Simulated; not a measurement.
This was printed by a script on the program's Python interface, for a single point of YAgS2, space group R3m. What did the script look like? Settings: PBEsol, PAW, cutoff 490 eV, 6×6×6 k-points, fixed occupations.

```cif
data_structure
_symmetry_space_group_name_H-M 'P 1'
_symmetry_Int_Tables_number 1
_cell_length_a 7.3080
_cell_length_b 7.3080
_cell_length_c 7.3080
_cell_angle_alpha 31.513
_cell_angle_beta 31.513
_cell_angle_gamma 31.513
_cell_volume 94.67
loop_
_atom_site_label
_atom_site_type_symbol
_atom_site_fract_x
_atom_site_fract_y
_atom_site_fract_z
_atom_site_occupancy
Y1 Y 0.99962 0.99962 0.99962 1
Ag1 Ag 0.14863 0.14863 0.14863 1
S1 S 0.26581 0.26581 0.26581 1
S2 S 0.74494 0.74494 0.74494 1
```

Output of `python scf.py`:
```text
  iteration   1  Harris-Foulkes -13092.39905 eV  residual 3.09e-02
  iteration   2  Harris-Foulkes -13092.39230 eV  residual 3.81e-03
  iteration   3  Harris-Foulkes -13092.39172 eV  residual 5.03e-04
  iteration   4  Harris-Foulkes -13092.39172 eV  residual 6.24e-05
  iteration   5  Harris-Foulkes -13092.39174 eV  residual 4.58e-06
  iteration   6  Harris-Foulkes -13092.39175 eV  residual 2.94e-07
  iteration   7  Harris-Foulkes -13092.39175 eV  residual 1.77e-08
YAgS2: -13092.391748 eV = -962.273054 Ry = -481.136527 Ha
Fermi level 7.5696 eV, 32 k-points, 6 symmetry operations
4 atoms in the frame
R3m 160 point group 3m
  Y  Wyckoff a  site symmetry 3m
  Ag Wyckoff a  site symmetry 3m
  S  Wyckoff a  site symmetry 3m
  S  Wyckoff a  site symmetry 3m
{'e_kinetic': 1046.271, 'e_hartree': 1874.502, 'e_xc': -547.453, 'e_local': -4405.917, 'e_nonlocal': 192.584}
```

The script that was run (others could print the same):

The script, `scf.py`:
```python
"""SCF run for YAgS2."""

import dft as az
from ase.data import atomic_numbers
import spglib

KGRID = (6, 6, 6)
OCCUPATIONS = "Fixed"
XC = "PBEsol"

cell = (
    az.Lattice.from_parameters(3.96893, 3.96893, 20.81835, alpha=90, beta=90, gamma=120)
    .space_group(160)
    .atom("Y", (2 / 3, 1 / 3, 0.33295))
    .atom("Ag", (0.0, 0.0, 0.14863))
    .atom("S", (0.0, 0.0, 0.26581))
    .atom("S", (2 / 3, 1 / 3, 0.07827))
    .primitive()
)

# the calculation
setup = (
    cell.calculation()
    .kpoints(*KGRID)
    .pseudopotentials("paw")
    .occupations(OCCUPATIONS)
    .functional(XC)
    .basis(18 * az.Ha)
    .compute(forces=True)
)
def show(event):
    row = event["data"]
    if event["event"] == "scf_iter" and row.get("harris_foulkes_ev") is not None:
        print(f"  iteration {row['iter']:3d}  Harris-Foulkes {row['harris_foulkes_ev']:.5f} eV  residual {row['dr2_ev']:.2e}")


result = setup.session().plan().execute(on_event=show)
data = result.report

energy = data["free_energy_ev"]
print("YAgS2: {:.6f} eV = {:.6f} Ry = {:.6f} Ha".format(energy, energy / 13.605693, energy / 27.211386))
print("Fermi level {:.4f} eV, {} k-points, {} symmetry operations".format(data["fermi_energy_ev"], data["n_kpoints"], data["n_symmetry_ops"]))

if result.unlabelled_reasons:
    print("not a label:", result.unlabelled_reasons)
else:
    print(result.training_frame().splitlines()[0], "atoms in the frame")

spg_cell = (result.lattice.cell_ang, [s.position_frac for s in result.lattice.sites], [atomic_numbers[s.symbol] for s in result.lattice.sites])
# space group as spglib finds it
found = spglib.get_symmetry_dataset(spg_cell, symprec=1e-3)
print(found.international, found.number, "point group", found.pointgroup)
for site, letter, group in zip(result.lattice.sites, found.wyckoffs, found.site_symmetry_symbols):
    print(f"  {site.symbol:2s} Wyckoff {letter}  site symmetry {group}")

terms = data["components"]
print({name: round(terms[name], 3) for name in ("e_kinetic", "e_hartree", "e_xc", "e_local", "e_nonlocal")})
```

Reading the output:
- Total energies depend on the potentials; only differences at equal settings carry meaning. A total without «per atom» is that of the cell as typed.
- The run is spin-unpolarised.
- The energy terms are those on the plane-wave grid, with the one-centre PAW part apart; the terms shown are only some of the summands, so they needn't add up to F.
- The Fermi level of a run with fixed occupations marks the highest occupied state on its mesh, not mid-gap.
- The zero of the levels is a convention of the potentials, so an absolute Fermi energy is no work function.
- This cell is a computed structure, which may not be the phase found in nature.
- Timing: 8.2 s on 1 thread of Arm Neoverse V1, with other jobs on the host, peak memory 0.44 GiB.

(A comment or docstring line of the script was reworded after the run, the code is as it ran; lines on the test bed's own set-up are left out of the output.)
